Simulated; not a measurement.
Density of states of Sr3AsN (Pm-3m, a = 5.086 Å, b = 5.086 Å, c = 5.086 Å, α = 90.00°, β = 90.00°, γ = 90.00°), in states per eV and primitive cell, averaged over bins of 0.4 eV. Theory: DFT r2SCAN, scalar-relativistic, plane waves, PAW.

Settings: cutoff 500 eV, Γ-centred mesh 6×6×6 on the computed 5-atom cell, Gaussian smearing of 0.02 eV; no spin polarisation.

The cell is relaxed at this level. The states (both spins) are summed by tetrahedra on a 9×9×9 mesh at the self-consistent density. Energies are bin centres; the table starts no lower than −8 eV and ends at 6 eV, or lower where the solved bands end.

The gap is 0.80 eV at this level, with the zero inside it.

| E − E_F (eV) | total | N 2p | As 4p | Sr 5s | Sr 4p |
| --- | --- | --- | --- | --- | --- |
| -2.95 | 5.15 | 1.22 | 2.25 | 1.25 | 0.07 |
| -2.55 | 3.32 | 1.05 | 1.33 | 0.64 | 0.05 |
| -2.15 | 4.17 | 1.42 | 2.04 | 0.32 | 0.05 |
| -1.75 | 10.09 | 3.00 | 5.87 | 0.20 | 0.10 |
| -1.35 | 3.89 | 2.79 | 0.52 | 0.06 | 0.08 |
| -0.95 | 2.98 | 2.44 | 0.11 | 0.02 | 0.08 |
| -0.55 | 0.39 | 0.32 | 0.03 | 0.00 | 0.01 |
| -0.15 | 0.00 | 0.00 | 0.00 | 0.00 | 0.00 |
| 0.25 | 0.00 | 0.00 | 0.00 | 0.00 | 0.00 |
| 0.65 | 0.23 | 0.00 | 0.00 | 0.12 | 0.00 |

The columns after the total are the main Löwdin projections on the occupied valence shells of the potentials; 3 others are left out. The rest of the total lies in those, in shells that are empty in the free atom, which aren't projected, and between the atoms.

Whether Sr3AsN exists in this form wasn't checked.

Time and hardware: 4 timed runs behind this took 7.4 to 47 s of wall time each, on one thread (processor not recorded). For example: r2SCAN single point, 29 s. The program was a development build.
